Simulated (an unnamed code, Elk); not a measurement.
## Where the states of ScPt lie

```
Sc Pt
1.0
     3.27000    0.00000    0.00000
     0.00000    3.27000    0.00000
     0.00000    0.00000    3.27000
Sc Pt
1 1
Direct
  0.50000 0.50000 0.50000
  0.00000 0.00000 0.00000
```

The cell is COD entry 1537628, as deposited and not checked against the literature; nothing was relaxed.

Spin polarisation is left out, and whether a magnetic state lies lower isn't shown here.

Spin–orbit coupling is left out, though it moves levels of the heavy atoms by tenths of an eV or more.

All numbers below come from DFT, PBE, all-electron APW+lo, Dirac cores, scalar-relativistic bands (Elk 11.2.3 with local patches).

Numerical set-up: a Γ-centred 9×9×9 k mesh, Fermi–Dirac smearing of 0.0816 eV, R·Kmax = 8 on the mean sphere radius, lmax = 10, no spin polarisation; the unnamed code's LAPW agrees with Elk's plain run of this crystal in finding no gap (where the two part, Elk's levels and gaps are left out).

States per eV and cell, averaged over 0.6 eV, from -7.8 to 6.4 eV, with energies (bin centres) from the Fermi level; empty bins are left out. The partial columns, the largest 3 alone, are parts inside the muffin-tin spheres by angular momentum, or the part between the spheres (interstitial), summed over atoms of an element.

| E (eV) | total | Pt d | Sc d | interstitial |
| --- | --- | --- | --- | --- |
| -7.6 | 0.08 | 0.00 | 0.00 | 0.04 |
| -7.1 | 0.18 | 0.00 | 0.00 | 0.09 |
| -6.5 | 0.29 | 0.01 | 0.00 | 0.14 |
| -5.9 | 0.55 | 0.07 | 0.01 | 0.23 |
| -5.3 | 1.38 | 0.43 | 0.07 | 0.47 |
| -4.8 | 2.52 | 1.51 | 0.13 | 0.63 |
| -4.2 | 3.69 | 2.51 | 0.18 | 0.78 |
| -3.6 | 4.12 | 3.06 | 0.24 | 0.66 |
| -3.0 | 4.30 | 3.28 | 0.20 | 0.60 |
| -2.4 | 1.91 | 1.36 | 0.08 | 0.30 |
| -1.9 | 1.20 | 0.61 | 0.11 | 0.28 |
| -1.3 | 0.51 | 0.21 | 0.06 | 0.13 |
| -0.7 | 0.45 | 0.19 | 0.08 | 0.10 |
| -0.1 | 1.44 | 0.45 | 0.32 | 0.38 |
| 0.5 | 1.64 | 0.35 | 0.58 | 0.45 |
| 1.0 | 2.70 | 0.46 | 1.31 | 0.67 |
| 1.6 | 2.89 | 0.33 | 1.72 | 0.63 |
| 2.2 | 2.06 | 0.16 | 1.40 | 0.38 |
| 2.8 | 1.84 | 0.17 | 1.34 | 0.26 |
| 3.3 | 3.03 | 0.30 | 2.32 | 0.34 |
| 3.9 | 1.05 | 0.09 | 0.74 | 0.14 |
| 4.5 | 1.33 | 0.08 | 0.83 | 0.22 |
| 5.1 | 0.94 | 0.07 | 0.50 | 0.18 |
| 5.7 | 0.71 | 0.06 | 0.30 | 0.17 |
| 6.2 | 0.59 | 0.04 | 0.21 | 0.15 |

(1) Where is the centre of the filled Pt d states between -15 eV and the top of the filled states?

Results:

(1) -3.41 eV from the Fermi level.

Wall time of the runs with 2 atoms in the input: unnamed code, 39 s. They ran on one thread (processor not recorded). The unnamed code was a development build.
